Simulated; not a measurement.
Input and command of a plane-wave DFT calculation:

```yaml
crystal:
  lattice:
    - [-3.420173161, 0.0, 0.0]
    - [0.0, 0.0, 5.6985352593]
    - [0.0, 5.9239136856, 0.0]
  atoms:
    - { symbol: Ti, position: [0.5, 0.0, 0.5] }
    - { symbol: Ti, position: [0.0, 0.0, 0.0] }
    - { symbol: Se, position: [0.0, 0.2616986136, 0.3333333333] }
    - { symbol: Se, position: [0.5, 0.2616986136, 0.8333333333] }
    - { symbol: S, position: [0.5, 0.7383013864, 0.1666666667] }
    - { symbol: S, position: [0.0, 0.7383013864, 0.6666666667] }
basis:
  ecutwfc: 420
kpoints:
  mp_grid: { grid: [10, 6, 6] }
hamiltonian:
  xc: pbe
  dispersion: d3bj
scf:
  occupations: { method: gaussian, width: 0.1 }
output:
  forces: true
  stress: true
  eigenvalues: true
relax:
  adjacent_minimum: "off"
  f_tol: 0.015
  max_steps: 60
  cell: { stress_tol: 0.15 }
```

```bash
dft run input.yaml --threads 1 --pin off --max-ram 2560MiB --backend cpu --events-out ev --progress --plain --runs-dir out
```

Processor: Arm Neoverse V2, 1 thread, on a host shared with other jobs.

How long does it run, and how much memory does it take?

About 4.9 min on 1 thread of Arm Neoverse V2, on a shared host, peak memory 0.73 GiB. It solves 41 bands at 120 k points (the mesh reduced by the symmetry that the task leaves, which can be less than the crystal's) with about 2255 plane waves (on the last cell), in 32 SCF iterations over 5 ionic steps.
